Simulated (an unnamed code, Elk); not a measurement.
# Do two all-electron codes agree on YB₂?

```
Y B
1.0
     3.30420    0.00000    0.00000
    -1.65210    2.86152    0.00000
     0.00000    0.00000    3.84650
Y B
1 2
Direct
  0.00000 0.00000 0.00000
  0.33333 0.66667 0.50000
  0.66667 0.33333 0.50000
```

Atom numbers follow the list: Y1, B2, B3.

The cell is COD entry 1510853, as deposited and not checked against the literature; nothing was relaxed.

Spin polarisation is left out, and whether a magnetic state lies lower isn't shown here.

Methods: DFT, PBE, all-electron LAPW, scalar-relativistic (unnamed code); DFT, PBE, all-electron APW+lo, Dirac cores, scalar-relativistic bands (Elk 11.2.3 with local patches).

For LAPW: a Γ-centred 11×11×9 k mesh, Fermi–Dirac smearing of 0.03 eV, basis error target 1 meV/atom, no spin polarisation. Elk uses a Γ-centred 10×10×8 k mesh, Fermi–Dirac smearing of 0.0272 eV, R·Kmax = 8 on the mean sphere radius, lmax = 10.

Levels are in eV from the Fermi level of each run, named by the unnamed code's filling and matched by band index.

```json
{"quantity": "third level below zero at A (0.000, 0.000, 0.500)", "unnamed code": "-20.724", "Elk": "-20.684", "difference": "+0.040"}
{"quantity": "highest filled level at A (0.000, 0.000, 0.500)", "unnamed code": "-5.016", "Elk": "-4.973", "difference": "+0.043"}
{"quantity": "lowest empty level at A (0.000, 0.000, 0.500)", "unnamed code": "0.309", "Elk": "0.359", "difference": "+0.050"}
{"quantity": "third empty level at A (0.000, 0.000, 0.500)", "unnamed code": "2.657", "Elk": "2.708", "difference": "+0.051"}
{"quantity": "third level below zero at K (0.333, 0.333, 0.000)", "unnamed code": "-4.818", "Elk": "-4.777", "difference": "+0.041"}
{"quantity": "highest filled level at K (0.333, 0.333, 0.000)", "unnamed code": "-0.809", "Elk": "-0.761", "difference": "+0.048"}
{"quantity": "lowest empty level at K (0.333, 0.333, 0.000)", "unnamed code": "3.197", "Elk": "3.250", "difference": "+0.053"}
{"quantity": "third level below zero at M (0.500, 0.000, 0.000)", "unnamed code": "-2.179", "Elk": "-2.134", "difference": "+0.045"}
{"quantity": "highest filled level at M (0.500, 0.000, 0.000)", "unnamed code": "-0.548", "Elk": "-0.507", "difference": "+0.041"}
{"quantity": "lowest empty level at M (0.500, 0.000, 0.000)", "unnamed code": "2.926", "Elk": "2.990", "difference": "+0.064"}
```

Q: How closely do the listed levels (all under 8 eV) agree, and where least?

A: On average within 48 meV; the largest difference is 64 meV, for the lowest empty level at M (0.500, 0.000, 0.000). Mesh, smearing or basis can differ between the runs, so the differences give a measure of numerical error and don't rank the programs.

Wall time of the runs with 3 atoms in the input: unnamed code, 25 s on one thread of Arm Neoverse V1. Some hosts were shared, so the times are rough. The unnamed code was a development build.
